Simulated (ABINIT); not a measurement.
Crystal: BiO.

```
Bi O
1.0
     1.99990    1.15464    3.12233
    -1.99990    1.15464    3.12233
     0.00000   -2.30928    3.12233
Bi O
1 1
Cartesian
  0.0000 0.0000 0.0681
  0.0000 0.0000 2.5078
```

The cell comes from a database or a generator and needn't be the stable form of this composition.

Base run:

| Item | Value |
| --- | --- |
| Program | ABINIT 10.8.3 (patched build) |
| Functional | AM05 |
| Potentials or basis | JTH PAW PBE v2.0 |
| Cutoff | 762 eV |
| k mesh | 8 × 8 × 8 |
| Occupations | fermi-dirac, width 0.05 eV |
| Spin | no spin polarisation |

Its results: band gap on the k mesh none (metal or under the smearing width); pressure -2.9 GPa; largest force 0.030 eV/Å.

Q: The run is repeated on the same cell with these changes: functional from AM05 to PBE. What comes out?

A: Band gap on the k mesh none (metal or under the smearing width); pressure -0.2 GPa; largest force 0.014 eV/Å.

PBE binds less tightly than AM05, so the same cell stands under more pressure.

Caveats: spin-orbit coupling is left out, which moves the levels of the heavy elements; an odd number of electrons without spin polarisation forces a metal; a magnetic or distorted state may lie lower; the PAW data sets were made with another functional, which shifts forces and pressure a little (some runs).

Not every run made on this cell is shown here.

Wall times with 2 atoms in the input: PBE single point, 1.9 min; AM05 single point, 2 min. They ran on one thread of Arm Neoverse V1. Launch command: `abinit run.abi > log 2>&1`. The times give a sense of scale, and aren't a controlled comparison. The hosts were shared with other jobs.
